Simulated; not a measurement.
Bands of BaThO3

```
Ba Th O
1.0
     4.48000    0.00000    0.00000
     0.00000    4.48000    0.00000
     0.00000    0.00000    4.48000
Ba Th O
1 1 3
Direct
  0.00000 0.00000 0.00000
  0.50000 0.50000 0.50000
  0.50000 0.50000 0.00000
  0.00000 0.50000 0.50000
  0.50000 0.00000 0.50000
```

Atoms are numbered in the order listed.

The cell comes from COD entry 1010407, which wasn't checked; take it as a given geometry. It is an old determination, and later ones may differ.

Spin–orbit coupling is left out, though it moves levels of the heavy atoms by tenths of an eV or more.

Theory: DFT, PBE, all-electron LAPW, scalar-relativistic.

Settings: a Γ-centred 5×5×5 k mesh, Fermi–Dirac smearing of 0.02 eV, basis error target 1 meV/atom, no spin polarisation.

Points in fractions of the reciprocal vectors of this cell: Γ (0, 0, 0), X (0, 0.5, 0), M (0.5, 0.5, 0), R (0.5, 0.5, 0.5). The path joins them by straight lines in the order Γ–X–M–Γ–R–X–R–M; legs that retrace an earlier one aren't tabulated. Energies are in eV from the top of the valence band.

(1) List the levels at Γ between -14 and 6 eV.

(2) List the levels at X between -14 and 6 eV.

(3) List the levels at M between -14 and 6 eV.

(4) What is the band gap?

Answers

(1) -12.28 (×3), -2.19 (×3), -2.12 (×3), 0.00 (×3), 2.99 (×2), 3.22, 3.49 (×3), 5.61.

(2) -12.32 (×2), -12.28, -11.45, -3.65, -2.68, -2.51 (×2), -2.47 (×2), -2.44, -0.22 (×2), 4.29, 4.41, 4.42, 4.74, 5.58 (×2).

(3) -12.42 (×2), -12.28, -11.40 (×2), -4.20, -3.98, -3.36, -2.95 (×2), -2.05 (×2), -1.20, -0.36, 4.36, 5.10, 5.47 (×2), 5.55, 5.72 (×2), 5.82.

(4) 2.99 eV, direct at Γ.

The run behind this (5 atoms in its input) took 40 s on 2 threads (processor not recorded). The program was a development build.
